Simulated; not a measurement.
Space group P-3m1 (No. 164). a = 3.894 Å, b = 3.894 Å, c = 4.929 Å, α = 90.00°, β = 90.00°, γ = 120.00°
```
atom site symmetry x y z
  Ca    1a      -3m.  0.0000  0.0000  0.0000
  Si    2d       3m.  0.3333  0.6667  0.4135
```

Equation of state of this CaSi₂ structure (not necessarily the ground state), with shape and atoms relaxed at each volume where symmetry leaves them free. It has no gap at any of these volumes. The calculation used DFT PBE, scalar-relativistic, plane waves, PAW.

Cutoff 420 eV; k points 12×12×10 on the computed 3-atom cell (Γ-centred); Gaussian smearing, width 0.10 eV; no spin polarisation.

```json
{"V (Å³/atom)": "18.986", "E − E(largest V) (meV/atom)": "32.14", "P (GPa)": "8.64"}
{"V (Å³/atom)": "19.633", "E − E(largest V) (meV/atom)": "2.56", "P (GPa)": "6.07"}
{"V (Å³/atom)": "20.280", "E − E(largest V) (meV/atom)": "-17.20", "P (GPa)": "3.77"}
{"V (Å³/atom)": "20.927", "E − E(largest V) (meV/atom)": "-28.32", "P (GPa)": "1.76"}
{"V (Å³/atom)": "21.575", "E − E(largest V) (meV/atom)": "-31.85", "P (GPa)": "0.00"}
{"V (Å³/atom)": "22.222", "E − E(largest V) (meV/atom)": "-28.77", "P (GPa)": "-1.52"}
{"V (Å³/atom)": "22.869", "E − E(largest V) (meV/atom)": "-19.89", "P (GPa)": "-2.88"}
{"V (Å³/atom)": "23.732", "E − E(largest V) (meV/atom)": "0.00", "P (GPa)": "-4.45"}
```

Question: Fit a third-order Birch–Murnaghan equation to E(V).

Answer: V0 = 21.58 Å³/atom, B0 = 55 GPa, B0' = 3.3.

Wall-clock times with 3 atoms in the input, where recorded: PBE fixed-volume relaxation (7 runs), 20 to 27 s each on one thread of Intel Xeon Platinum 8559C (Emerald Rapids); PBE cell relaxation, 39 s on one thread of Arm Neoverse V1. The times give a sense of scale, and aren't a controlled comparison. The hosts were shared, so the times are rough. The program was a development build.
